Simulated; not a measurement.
FeI2:

```xyz
3
Lattice="4.0400 0.0000 0.0000 -2.0200 3.4987 0.0000 0.0000 0.0000 6.7500" Properties=species:S:1:pos:R:3 pbc="T T T"
I     2.0200    1.1662    5.0625
I     0.0000    2.3325    1.6875
Fe    0.0000    0.0000    0.0000
```

- Program: an electronic-structure code
- Task: relaxation of cell and atoms
- Functional: PBE
- Potentials or basis: built-in PAW
- Cutoff: 420 eV (not typed: the program's choice for these potentials)
- k mesh: 8 × 8 × 4
- Occupations: fermi-dirac, width 0.05 eV
- Spin: collinear spin, ferromagnetic start
- Starting moments: [0.0, 0.0, 3.0] μB

At the start: volume 31.80 Å³/atom.

Q: How do energy, volume and symmetry change on relaxing?

A: It ends after 12 steps and the volume is 36.31 Å³/atom (+14.2 %); space group P-3m1 (No. 164, to 0.05 Å); moment 4.00 μB per cell.

Step by step:
```csv
step,energy change (eV),largest force (eV/Å),volume (Å³)
1,0.0000,0.5818,95.41
2,-0.0388,0.4051,98.82
3,-0.0727,0.0168,99.09
4,-0.0783,0.0355,100.02
5,-0.0833,0.0046,102.37
6,-0.0835,0.0003,103.64
7,-0.0864,0.0007,103.64
8,-0.0870,0.0024,104.63
9,-0.0875,0.0052,107.28
10,-0.0874,0.0062,108.49
11,-0.0873,0.0061,108.94
12,-0.0881,0.0059,108.94
```

Final structure:
```cif
data_structure
_symmetry_space_group_name_H-M 'P 1'
_symmetry_Int_Tables_number 1
_cell_length_a 4.0256
_cell_length_b 4.0256
_cell_length_c 7.7622
_cell_angle_alpha 90.000
_cell_angle_beta 90.000
_cell_angle_gamma 120.000
_cell_volume 108.94
loop_
_atom_site_label
_atom_site_type_symbol
_atom_site_fract_x
_atom_site_fract_y
_atom_site_fract_z
_atom_site_occupancy
I1 I 0.66667 0.33333 0.79267 1
I2 I 0.33333 0.66667 0.20733 1
Fe1 Fe 0.00000 0.00000 0.00000 1
```

Caveat: the plane-wave basis is chosen anew once the cell has moved, so the energies of steps on either side of that aren't comparable; this functional lacks dispersion, which binds the layers, so the pressure and a relaxed spacing across them are unreliable; the volume moved by +14 % from the deposited cell, more than functionals usually miss.

A run of the PBE cell relaxation behind this (3 atoms in its input) took 87 s on 2 threads of Arm Neoverse V2, with a peak memory of 0.51 GiB. Command: `dft run input.yaml --threads 2 --pin off --max-ram 5632MiB --backend cpu --events-out ev --progress --plain --runs-dir out`. The host was shared, and the program was a development build.
